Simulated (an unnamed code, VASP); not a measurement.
## Li: VASP beside the unnamed code

The input INCAR:

```
PREC = Accurate
ENCUT = 600
EDIFF = 1E-6
ISMEAR = -1
SIGMA = 0.05
LREAL = F
LASPH = T
NELM = 100
ALGO = Normal
ISIF = 3
LWAVE = F
LCHARG = F
GGA = B5
ALDAX = 1.0
AGGAX = 1.0
AGGAC = 1.0
ALDAC = 0.0
IVDW = 12
VDW_S6 = 1.0
VDW_S8 = 2.6996
VDW_A1 = 0.4298
VDW_A2 = 4.2359
IBRION = 2
NSW = 60
EDIFFG = -0.01
```

The input KPOINTS:

```
Automatic mesh
0
Gamma
  11 11 11
```

The input POSCAR:

```
Li
1.0
   -1.7546500000      1.7546500000      1.7546500000
    1.7546500000     -1.7546500000      1.7546500000
    1.7546500000      1.7546500000     -1.7546500000
Li
1
Direct
    0.0000000000      0.0000000000      0.0000000000
```

File input.yaml:

```yaml
crystal:
  lattice:
    - [-1.75465, 1.75465, 1.75465]
    - [1.75465, -1.75465, 1.75465]
    - [1.75465, 1.75465, -1.75465]
  atoms:
    - { symbol: Li, position: [0.0, 0.0, 0.0] }
hamiltonian:
  xc: blyp
  pseudopotentials: { kind: paw }
  dispersion: d3bj
kpoints:
  mp_grid: { grid: [11, 11, 11] }
scf:
  occupations: { method: fermi_dirac, width: 0.05 }
output:
  forces: true
  stress: true
  write_density: true
  write_potential: true
  elf: true
  volumetric_format: npy
relax:
  f_tol: 0.01
  max_steps: 40
  cell: { stress_tol: 0.05 }
```

Alike in both runs: task relaxation of cell and atoms; functional BLYP; dispersion D3(BJ); k mesh 11 × 11 × 11; occupations fermi-dirac, width 0.05 eV; no spin polarisation.

```csv
,VASP,unnamed code
version,VASP 6.6.1,unnamed code
potentials or method,"VASP PAW PBE potentials, release 64 (Li_sv)",unnamed-code PAW
plane-wave cutoff (eV),600,420
valence electrons in the cell,3,3
```

The unnamed code gave:

```
gap on the k mesh at the Fermi level, each at its own relaxed structure (eV) : none
relaxed volume (Å³/atom)                                                     : 15.72
relaxed cell length with the largest relative difference (Å)                 : 2.733
energy change over the relaxation (meV/atom)                                 : -79
```

**Question.** Estimate VASP's values.

**Answer.** gap on the k mesh at the Fermi level, each at its own relaxed structure (eV): none; relaxed volume (Å³/atom): 15.61; relaxed cell length with the largest relative difference (Å): 2.727; energy change over the relaxation (meV/atom): -82.

A gap of «none» marks a metal or a gap that the smearing closes.

Caveats: the volume moved by over 15 %; pairwise dispersion overbinds metals, which lowers pressure and volume; the cutoff is under 1.25 times the usual one of these potentials, so pressure, stress and relaxed cells hold a basis-set (Pulay) error (VASP); the PAW data sets were made with another functional, which shifts forces and pressure a little (VASP); the volume moved by -28 % from the deposited cell, more than functionals usually miss (VASP); the potentials were made for another functional, which shifts forces and pressure (unnamed code); the plane-wave basis is chosen anew once the cell has moved, so the energies of steps on either side of that aren't comparable (unnamed code).

Cost of the runs:

- unnamed code: 1.8 s of wall time on 2 threads of an Arm Neoverse V1, started by `dft run input.yaml --threads 2 --pin off --max-ram 5120MiB --backend cpu --events-out ev --progress --plain --runs-dir out`.

Each time is that of a single run on a host shared with other jobs, which can slow it. The unnamed code's time covers its whole relaxation, of 6 steps. The unnamed code was a development build. These times show the scale of the cost.
